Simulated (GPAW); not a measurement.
Here is a GPAW 26.7.0 calculation.

The input run.py:

```python
from ase import Atoms
from ase.dft.bandgap import bandgap
from ase.io import write
from ase.units import GPa
from gpaw import GPAW, PW, setup_paths

setup_paths.insert(0, '.')

atoms = Atoms(['Fe'],
              cell=[[0.022659, 1.950637, 1.983711],
                    [1.540589, 0.037744, 1.963694],
                    [1.534376, 1.925584, 0.042032]],
              scaled_positions=[[0.001463, -0.010658, 0.003231]],
              pbc=True)
atoms.set_initial_magnetic_moments([3.0])

calc = GPAW(mode=PW(600),
            xc='PBEsol',
            kpts={'size': (13, 13, 13), 'gamma': True},
            occupations={'name': 'fermi-dirac', 'width': 0.05},
            nbands=12,
            convergence={'density': 1e-05, 'energy': 1e-05},
            maxiter=150,
            txt='gpaw.txt')
atoms.calc = calc
energy = atoms.get_potential_energy()
forces = atoms.get_forces()
stress = atoms.get_stress()
calc.write('gs.gpw')
write('result.traj', atoms)
print(f'Energy: {energy:.6f} eV')
print('Forces (eV/A):')
print(forces.round(4))
print('Stress (GPa):', (stress / GPa).round(3))
print('Moments:', calc.get_magnetic_moments().round(3))
print('Fermi level:', round(calc.get_fermi_level(), 4), 'eV')
print(f'Gap: {bandgap(calc)[0]:.4f} eV, direct: {bandgap(calc, direct=True)[0]:.4f} eV')
```

Potentials or basis: PAW data sets generated in the run's folder for this functional, pw.

Command:

```sh
$ gpaw-setup -f PBEsol Fe
$ OMP_NUM_THREADS=1 python run.py
```

**Question.** Estimate the pressure.

**Answer.** -6.9 GPa.

**Question.** What does it give for the site moments?

**Answer.** Fe +2.22 μB.

**Question.** Predict the band gap on the k mesh.

**Answer.** None (metal or under the smearing width).

Stress tensor (GPa, compression positive):
```
-13.52  -0.96  -1.19
 -0.96  -2.52  -2.71
 -1.19  -2.71  -4.67
```

Time and hardware: the PBEsol single point behind this took 3 min of wall time on one thread of Arm Neoverse V2. The host was shared with other jobs, which can slow a run.
